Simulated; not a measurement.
**CuF2 (P2_1/c): energies of magnetic orders**

An exercise on one series of results from a longer session: the logs are not shown, and one member is left open.

Program: an electronic-structure code. Level of theory: DFT r²SCAN, scalar-relativistic, plane waves, PAW. These are calculated values, not measurements.

The runs add the D3(BJ) dispersion term to the functional named.

## The starting structure

The structure is monoclinic, space group P2_1/c (No. 14). The conventional cell has a = 3.323 Å, b = 4.473 Å, c = 5.294 Å, α = 90.00°, β = 120.51°, γ = 90.00°. Cu (site symmetry -1) has 4 F at 1.90 to 1.92 Å as nearest neighbours. F (site symmetry 1) is surrounded by 2 Cu at 1.90 to 1.92 Å.

As a file:

```
Cu F
1.0
     3.32294    0.00000    0.03661
     0.00000    4.47333    0.00000
    -2.73793    0.00000    4.53059
Cu F
2 4
Direct
  0.00000 0.00000 0.00000
  0.00000 0.50000 0.50000
  0.25914 0.30316 0.29144
  0.74086 0.80316 0.20856
  0.74086 0.69684 0.70856
  0.25914 0.19684 0.79144
```

This cell comes from an earlier session at r²SCAN: 11.299 Å³/atom at 0.03 GPa, on a 10×6×6 mesh.

Set-up of the first run:

File input.yaml:

```yaml
crystal:
  lattice:
    - [3.3229415085, 0.0, 0.0366149776]
    - [0.0, 4.4733330886, 0.0]
    - [-2.7379323898, 0.0, 4.5305887126]
  atoms:
    - { symbol: Cu, position: [0.0, 0.0, 0.0], spin: 1.0 }
    - { symbol: Cu, position: [0.0, 0.5, 0.5], spin: -1.0 }
    - { symbol: F, position: [0.2591353368, 0.3031641529, 0.2914397956] }
    - { symbol: F, position: [0.7408646632, 0.8031641529, 0.2085602044] }
    - { symbol: F, position: [0.7408646632, 0.6968358471, 0.7085602044] }
    - { symbol: F, position: [0.2591353368, 0.1968358471, 0.7914397956] }
basis:
  ecutwfc: 500
  ecutrho_ratio: 4
kpoints:
  mp_grid: { grid: [10, 6, 6] }
hamiltonian:
  xc: r2scan
  dispersion: d3bj
scf:
  occupations: { method: gaussian, width: 0.05 }
  lower_state_search: "off"
output:
  forces: true
  stress: true
  eigenvalues: true
  populations: true
magnetization:
  spin_polarized: true
```

On the command line:

```console
> dft run input.yaml --threads 8 --pin off --max-ram 22528MiB --backend cpu --events-out ev --progress --plain --runs-dir out
```

Among the steps run: Antiferromagnetic, in the cell as typed; Ferromagnetic, larger cell; Antiferromagnetic, propagation vector (1/2, 0, 0); No spin polarisation.

One table of the session follows, with a row left open; its other results are not shown here.

| order | above the lowest (meV/atom) | largest moment (μB) | pressure (GPa) | gap on the mesh (eV) |
| --- | --- | --- | --- | --- |
| ferromagnetic | 7.9 | 0.78 | 0.0 | 0.71 |
| antiferromagnetic, in the cell as typed | ? | ? | ? | ? |
| antiferromagnetic, propagation vector (1/2, 0, 0) | 0.0 | 0.75 | -0.3 | 1.29 |
| no spin polarisation | 137.2 | 0.00 | -1.0 | 0.00 |

Q: Estimate the row for antiferromagnetic, in the cell as typed from the others.

The run gave: above the lowest (meV/atom): 1.8; largest moment (μB): 0.74; pressure (GPa): -0.3; gap on the mesh (eV): 1.16. In the column «above the lowest (meV/atom)» it lies between antiferromagnetic, propagation vector (1/2, 0, 0) (0.0) and ferromagnetic (7.9).

The first row is the run of the earlier session that started with parallel moments (-2750.2107 eV/atom).

Limits of these values: Only these orders were tried, at zero temperature; the one found in experiment may not be among them. Warnings in the runs' records: dispersion damping borrowed, stability check not made.

Wall-clock times, where recorded: r2SCAN+D3(BJ) single point (4 runs, 6 to 12 atoms), 12 to 91 s each; r2SCAN+D3(BJ) fixed-volume relaxation (6 atoms), 2 min; r2SCAN+D3(BJ) cell relaxation (12 atoms), 4 min. They ran on 8 threads of Intel Xeon at 2.5 GHz (Skylake/Cascade Lake). This isn't a like-for-like benchmark. The hosts were shared, so the times are rough. The program was a development build.
